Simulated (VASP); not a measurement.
# BaF2 in VASP: one cell, several levels of theory

Aim: gap, levels, forces and stress of BaF2 (fluorite) at fixed geometry. Runs: PBE, r2SCAN. The results are then set beside those of the unnamed code for the same cell.

Code: VASP 6.6.1. PAW datasets, plane waves. Calculated at 0 K for a non-magnetic cell.

**Experimental background.**

EXAFS at the Ba L₃ edge on powdered undoped crystal at 300 K gives Ba–F 2.685 Å, Ba–Ba 4.384 Å and third-shell Ba–F 5.141 Å, each ± 0.014 Å and identical to the crystallographic distance tabulated beside it [1]. Thermal expansion and zero-point motion lengthen these distances by roughly 0.4% over a static lattice, or about 0.01 Å in the first shell and 0.02 Å in the third.

In the crossluminescence excitation spectrum of a cleaved single crystal at 300 K, transitions from the Ba 5p core band to the conduction band set in at 18.1 eV [1]. This is not the fundamental gap, which opens from the F 2p states. Spin-orbit splitting raises the upper 5p level, lowering the onset by roughly 0.7 eV relative to a calculation without it; electron–hole attraction lowers it further.

Far-infrared spectra of films on a (111) BaF₂ substrate show the substrate phonon at 186 cm⁻¹ [2], where the transverse optical mode is usually found.

Ellipsometry of an evaporated film about 660 Å thick on chromium gives a best-fit index of 1.456 ± 0.002 at the mercury green line [3], lower than the index of the bulk crystal by roughly 0.02.

Sources

[1] "Effect of local environment on crossluminescence kinetics in SrF2:Ba and CaF2:Ba solid solutions" (2015, arXiv:1506.02325)
[2] "Interband absorption edge in topological insulators Bi$_2$(Te$_{1-x}$Se$_x$)$_3$" (2017, arXiv:1711.08177)
[3] "Treasure of the Past VII: Measurement of the Thickness and Refractive Index of Very Thin Films and the Optical Properties of Surfaces by Ellipsometry" (2001, doi:10.6028/jres.106.025)

This is context; the session makes no direct comparison.

### 1 The structure to begin with

The cell comes from an earlier relaxation with r2SCAN in another program.

The symmetry is Fm-3m (No. 225, cubic); a = 6.194 Å in the conventional setting, 19.81 Å³ an atom. Around Ba lie 8 F at 2.68 Å; around F lie 4 Ba at 2.68 Å.

The structure in full:

```xyz
3
Lattice="0.0000 3.0972 3.0972 3.0972 0.0000 3.0972 3.0972 3.0972 0.0000" Properties=species:S:1:pos:R:3 pbc="T T T"
Ba    0.0000    0.0000    0.0000
F     1.5486    1.5486    1.5486
F     4.6457    4.6457    4.6457
```

### 2 PBE

The input, INCAR:

```
ENCUT = 520.000000
SIGMA = 0.020000
EDIFF = 1.00e-07
GGA = PE
PREC = Accurate
IBRION = -1
ISIF = 2
ISMEAR = -1
NBANDS = 19
NELM = 120
NSW = 0
LASPH = .TRUE.
LCHARG = .TRUE.
LELF = .TRUE.
LWAVE = .FALSE.
LREAL = .FALSE.
```

The input, KPOINTS:

```
KPOINTS created by Atomic Simulation Environment
0
Gamma
8 8 8
0 0 0
```

The input, KPOINTS_OPT:

```
special points
7
Reciprocal
0.0000000000 0.0000000000 0.0000000000 1
0.5000000000 0.0000000000 0.5000000000 1
0.6250000000 0.2500000000 0.6250000000 1
0.3750000000 0.3750000000 0.7500000000 1
0.5000000000 0.5000000000 0.5000000000 1
0.5000000000 0.2500000000 0.7500000000 1
0.0000000000 0.2291670000 -0.2291670000 1
```

The input, POSCAR:

```
Ba F
 1.0000000000000000
     0.0000000000000000    3.0971637719783525    3.0971637719783525
     3.0971637719783525    0.0000000000000000    3.0971637719783525
     3.0971637719783525    3.0971637719783525    0.0000000000000000
 Ba  F
   1   2
Cartesian
  0.0000000000000000 -0.0000000000000000 -0.0000000000000000
  1.5485818859891760  1.5485818859891760  1.5485818859891760
  4.6457456579675283  4.6457456579675283  4.6457456579675283
```

Potentials: the recommended PBE PAW datasets, 24 valence electrons in the neutral cell.

Launch:

```bash
mpirun -np 1 vasp_std
```

Printed to the terminal (iteration lines stand in OSZICAR):

```text
POSCAR found type information on POSCAR BaF
 POSCAR found :  2 types and       3 ions
 LDA part: xc-table for (Slater+PW92), standard interpolation
 POSCAR, INCAR and KPOINTS ok, starting setup
 FFT: planning ... GRIDC
 FFT: planning ... GRID_SOFT
 FFT: planning ... GRID
 WAVECAR not read
 entering main loop
 Start KPOINTS_OPT (optional k-point list driver)
k-point batch [1-7\7]
```

OSZICAR:

```text
N       E                     dE             d eps       ncg     rms          rms(c)
DAV:   1     0.147754218677E+03    0.14775E+03   -0.13193E+04  1102   0.118E+03
DAV:   2    -0.111977119078E+02   -0.15895E+03   -0.15412E+03  1346   0.261E+02
DAV:   3    -0.187474842045E+02   -0.75498E+01   -0.75186E+01  1406   0.583E+01
DAV:   4    -0.188703673402E+02   -0.12288E+00   -0.12273E+00  1314   0.719E+00
DAV:   5    -0.188734037939E+02   -0.30365E-02   -0.30363E-02  1345   0.908E-01    0.858E+00
DAV:   6    -0.170849627044E+02    0.17884E+01   -0.75614E+00  1153   0.213E+01    0.424E+00
DAV:   7    -0.170790273571E+02    0.59353E-02   -0.28042E-01  1209   0.404E+00    0.221E+00
DAV:   8    -0.170969115967E+02   -0.17884E-01   -0.62862E-02  1125   0.264E+00    0.307E-01
DAV:   9    -0.171029809833E+02   -0.60694E-02   -0.11339E-02  1216   0.744E-01    0.137E-01
DAV:  10    -0.171059645826E+02   -0.29836E-02   -0.32003E-03  1153   0.370E-01    0.387E-02
DAV:  11    -0.171059548362E+02    0.97465E-05   -0.19089E-04  1277   0.108E-01    0.210E-02
DAV:  12    -0.171059750029E+02   -0.20167E-04   -0.51339E-05  1150   0.492E-02    0.326E-03
DAV:  13    -0.171059754429E+02   -0.44008E-06   -0.55825E-07  1259   0.603E-03    0.166E-03
DAV:  14    -0.171059760578E+02   -0.61485E-06   -0.31167E-07  1165   0.417E-03    0.399E-04
DAV:  15    -0.171059760607E+02   -0.29161E-08   -0.17307E-08   952   0.106E-03
   1 F= -.17105976E+02 E0= -.17105976E+02  d E =-.110253E-10
       N       E                     dE             ncg
DAV:   1     0.413527697937E+03   -0.50357E+04      266
DAV:   2    -0.662012684453E+03   -0.10755E+04      347
DAV:   3    -0.712092056535E+03   -0.50079E+02      358
DAV:   4    -0.712798014859E+03   -0.70596E+00      330
DAV:   5    -0.712812274670E+03   -0.14260E-01      344
DAV:   6    -0.712812683118E+03   -0.40845E-03      336
DAV:   7    -0.712812698286E+03   -0.15168E-04      328
DAV:   8    -0.712812698966E+03   -0.67992E-06      264
DAV:   9    -0.712812698999E+03   -0.33028E-07      191
```

The lines after F= are the extra pass for the points of KPOINTS_OPT, at fixed density; their E is not a total energy.

OUTCAR, selected sections:

```text
k-points           NKPTS =     29   k-points in BZ     NKDIM =     29   number of bands    NBANDS=     19

   NELECT =      24.0000    total number of electrons

   dimension x,y,z NGX =    36 NGY =   36 NGZ =   36
   dimension x,y,z NGXF=    72 NGYF=   72 NGZF=   72

  energy-cutoff  :      520.00
  volume of cell :       59.42
      direct lattice vectors                 reciprocal lattice vectors
     0.000000000  3.097163772  3.097163772    -0.161438024  0.161438024  0.161438024
     3.097163772  0.000000000  3.097163772     0.161438024 -0.161438024  0.161438024
     3.097163772  3.097163772  0.000000000     0.161438024  0.161438024 -0.161438024

 k-points in reciprocal lattice and weights: KPOINTS created by Atomic Simulation Env
   0.00000000  0.00000000  0.00000000       0.002
   0.12500000  0.00000000  0.00000000       0.016
   0.25000000  0.00000000  0.00000000       0.016
   0.37500000  0.00000000  0.00000000       0.016
   0.50000000  0.00000000  0.00000000       0.008
   0.12500000  0.12500000  0.00000000       0.012
   0.25000000  0.12500000  0.00000000       0.047
   0.37500000  0.12500000  0.00000000       0.047
[... 21 more k-points ...]

 E-fermi :  -1.6041

 k-point     1 :       0.0000    0.0000    0.0000
  band No.  band energies     occupation
      1     -25.1528      2.00000
      2     -20.9969      2.00000
      3     -20.9440      2.00000
      4      -9.9850      2.00000
      5      -9.9850      2.00000
      6      -9.9850      2.00000
      7      -3.5628      2.00000
      8      -3.5628      2.00000
      9      -3.5628      2.00000
     10      -2.1380      2.00000
     11      -2.1379      2.00000
     12      -2.1379      2.00000
     13       4.7149      0.00000
     14       7.1300      0.00000
     15       7.1300      0.00000
     16       9.3487      0.00000
     17       9.3487      0.00000
     18       9.3487      0.00000
     19      13.4029      0.00000

 k-point     2 :       0.1250    0.0000    0.0000
  band No.  band energies     occupation
      1     -25.1230      2.00000
      2     -21.0114      2.00000
      3     -20.9810      2.00000
      4     -10.0135      2.00000
      5     -10.0095      2.00000
      6     -10.0095      2.00000
      7      -3.4960      2.00000
      8      -3.4960      2.00000
      9      -3.3975      2.00000
     10      -2.2485      2.00000
     11      -2.1600      2.00000
     12      -2.1600      2.00000
     13       5.0682      0.00000
     14       7.1206      0.00000
     15       7.1206      0.00000
     16       9.1604      0.00000
     17       9.3624      0.00000
     18       9.3624      0.00000
     19      12.7335      0.00000

 k-point     3 :       0.2500    0.0000    0.0000
  band No.  band energies     occupation
      1     -25.0485      2.00000
      2     -21.0911      2.00000
      3     -21.0314      2.00000
      4     -10.0752      2.00000
      5     -10.0671      2.00000
      6     -10.0671      2.00000
      7      -3.3425      2.00000
      8      -3.3425      2.00000
      9      -2.9968      2.00000
     10      -2.4746      2.00000
     11      -2.2030      2.00000
     12      -2.2030      2.00000
     13       5.8796      0.00000
     14       7.1113      0.00000
     15       7.1113      0.00000
     16       8.7419      0.00000
     17       9.4119      0.00000
     18       9.4119      0.00000
     19      11.7201      0.00000

 k-point     4 :       0.3750    0.0000    0.0000
  band No.  band energies     occupation
      1     -24.9700      2.00000
      2     -21.1957      2.00000
      3     -21.0616      2.00000
      4     -10.1281      2.00000
      5     -10.1226      2.00000
      6     -10.1226      2.00000
      7      -3.2055      2.00000
      8      -3.2055      2.00000
      9      -2.6720      2.00000
     10      -2.5744      2.00000
     11      -2.2256      2.00000
     12      -2.2256      2.00000
     13       6.6400      0.00000
     14       7.1183      0.00000
     15       7.1183      0.00000
     16       8.1960      0.00000
     17       9.4920      0.00000
     18       9.4920      0.00000
     19      11.5143      0.00000

[... the tables of k-points 5 to 29 left out ...]

  Total        0.9418527      0.9418527      0.9418527      0.0000000     -0.0000000      0.0000000
  in kB       25.3963369     25.3963369     25.3963369      0.0000000     -0.0000000      0.0000000
  external PRESSURE =      25.3963369 kB  Pullay stress =       0.0000000 kB

 POSITION                                       TOTAL-FORCE (eV/Angst)
 -----------------------------------------------------------------------------------
      0.00000      0.00000      0.00000         0.000000      0.000000     -0.000000
      1.54858      1.54858      1.54858        -0.000000     -0.000000     -0.000000
      4.64575      4.64575      4.64575         0.000000      0.000000      0.000000
 -----------------------------------------------------------------------------------
    total drift:                                0.000000      0.000000      0.000000

  FREE ENERGIE OF THE ION-ELECTRON SYSTEM (eV)
  ---------------------------------------------------
  free  energy   TOTEN  =       -17.1059760607 eV

  energy  without entropy=      -17.1059760607  energy(sigma->0) =      -17.10597606
```

Hardware: 1 MPI rank of Intel Xeon Platinum 8488C, shared host.

The levels at the points of KPOINTS_OPT are read from vasprun.xml.

Near the gap, in eV above the top of the last filled band v; c is the band after it:

```
point    v−1      v     c   c+1
    Γ  -0.08  -0.08  6.77  9.18
    X  -0.33  -0.13  7.24  9.01
    U  -0.20  -0.18  7.54  9.37
    K  -0.20  -0.18  7.54  9.37
    L  -0.17  -0.17  9.11  9.18
    W  -0.32  -0.19  7.55  9.80
```

The PBE gap is 6.77 eV and indirect ((0.00, 0.23, -0.23) to Γ), with 6.85 eV as the least direct one. The pressure is 2.54 GPa; the forces vanish within 0.01 eV/Å.

Axes a, b and c in the maps are those of this run's conventional cell (a, b, c = 6.194, 6.194, 6.194 Å).

Density in a lattice plane of the grid's cell (edges 6.19 and 6.19 Å, at 0.250 of the third edge), which holds F.

Values in e/Å³, 12 rows by 12 columns:
```
 0.06  0.07  0.14  0.24  0.14  0.07  0.06  0.07  0.14  0.24  0.14  0.07
 0.05  0.14  1.10  3.64  1.10  0.14  0.05  0.14  1.10  3.64  1.10  0.14
 0.05  0.24  3.64 12.72  3.64  0.24  0.05  0.24  3.64 12.72  3.64  0.24
 0.05  0.14  1.10  3.64  1.10  0.14  0.05  0.14  1.10  3.64  1.10  0.14
 0.06  0.07  0.14  0.24  0.14  0.07  0.06  0.07  0.14  0.24  0.14  0.07
 0.07  0.06  0.05  0.05  0.05  0.06  0.07  0.06  0.05  0.05  0.05  0.06
 0.06  0.07  0.14  0.24  0.14  0.07  0.06  0.07  0.14  0.24  0.14  0.07
 0.05  0.14  1.10  3.64  1.10  0.14  0.05  0.14  1.10  3.64  1.10  0.14
 0.05  0.24  3.64 12.72  3.64  0.24  0.05  0.24  3.64 12.72  3.64  0.24
 0.05  0.14  1.10  3.64  1.10  0.14  0.05  0.14  1.10  3.64  1.10  0.14
 0.06  0.07  0.14  0.24  0.14  0.07  0.06  0.07  0.14  0.24  0.14  0.07
 0.07  0.06  0.05  0.05  0.05  0.06  0.07  0.06  0.05  0.05  0.05  0.06
```
Columns run along the first of these edges and rows up along the second, over one cell in 12 and 12 even steps from the bottom left corner. Atoms in the plane (fractional): F at (0.25, 0.25), F at (0.75, 0.75), F at (0.25, 0.75), F at (0.75, 0.25).

ELF in the same plane.

Ten even steps from '0' (0.02) to '9' (0.81):
```
100001110000100001110000
000146764100000146764100
001589998510001589998510
004899899840004899899840
015998689951015998689951
004899899840004899899840
001589998510001589998510
000146764100000146764100
100001110000100001110000
210000000001210000000001
100001110000100001110000
000146764100000146764100
001589998510001589998510
004899899840004899899840
015998689951015998689951
004899899840004899899840
001589998510001589998510
000146764100000146764100
100001110000100001110000
210000000001210000000001
```
Columns run along the first of these edges and rows up along the second, over one cell in 24 and 20 even steps from the bottom left corner. Atoms in the plane (fractional): F at (0.25, 0.25), F at (0.75, 0.75), F at (0.25, 0.75), F at (0.75, 0.25).

Both are smooth fields of the valence electrons: close to the nuclei they are not physical.

Maxima of ELF outside the ion cores: 0.83 in the shell around F, 0.6 Å from F.

[end of part 1 of 2]

Wall-clock times with 3 atoms in the input: PBE single point, 38 s; r2SCAN single point, 1.8 min. They ran on one MPI rank of Intel Xeon Platinum 8488C. This isn't a like-for-like benchmark. The machines were shared, so the times are rough.
